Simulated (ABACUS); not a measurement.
The system is Ta.

```
Ta
1.0
    -1.65128    1.65128    1.65128
     1.65128   -1.65128    1.65128
     1.65128    1.65128   -1.65128
Ta
1
Direct
  0.00000 0.00000 0.00000
```

Program: ABACUS 3.10.1. Alike in all runs: task single point; no spin polarisation; cell as given; smearing fermi-dirac 0.05 eV.

Problem. Order these runs on this cell by their pressure, lowest first.
A. level MS2; potentials or basis SG15 ONCV 1.2 PBE, plane waves; k mesh 7 × 7 × 7; cutoff (eV) 939; SCF threshold on the density 1e-08; eigensolver dav; mesh quality coarse
B. level SCAN; potentials or basis SG15 ONCV 1.2 PBE, plane waves; k mesh 7 × 7 × 7; cutoff (eV) 939; SCF threshold on the density 1e-08; eigensolver dav; mesh quality coarse
C. level PBE; potentials or basis unnamed-code NC PBE, DZP LCAO (the cutoffs set its grid); k mesh 10 × 10 × 10; cutoff (eV) 1361; SCF threshold on the density 1e-07; eigensolver genelpa; orbital files Ta Ta_confined-atom_7au_3s2p2d2f.orb; mesh quality not flagged

Solution. B (-10.8 GPa), C (4.8 GPa), A (82.7 GPa).

Caveats: some runs use coarse meshes; the potentials were made for another functional, which shifts forces and pressure (some runs); the pressure on the cell as given is tens of GPa (some runs); the atomic orbitals were generated for these runs and aren't a published set (some runs); the basis of atomic orbitals isn't converged, which shifts pressures, moduli and gaps (some runs).

Wall times: PBE band structure, 3.9 s on 4 MPI ranks of Intel Xeon Platinum 8488C (Sapphire Rapids); MS2 band structure, 8.8 s on 4 MPI ranks of Intel Xeon 6975P-C (Granite Rapids); SCAN band structure, 10 s on 4 MPI ranks of Intel Xeon Platinum 8488C (Sapphire Rapids). Launch command of the longest: `OMP_NUM_THREADS=1 mpirun -np 4 abacus > log`. This isn't a like-for-like benchmark. The hosts were shared, so the times are rough.
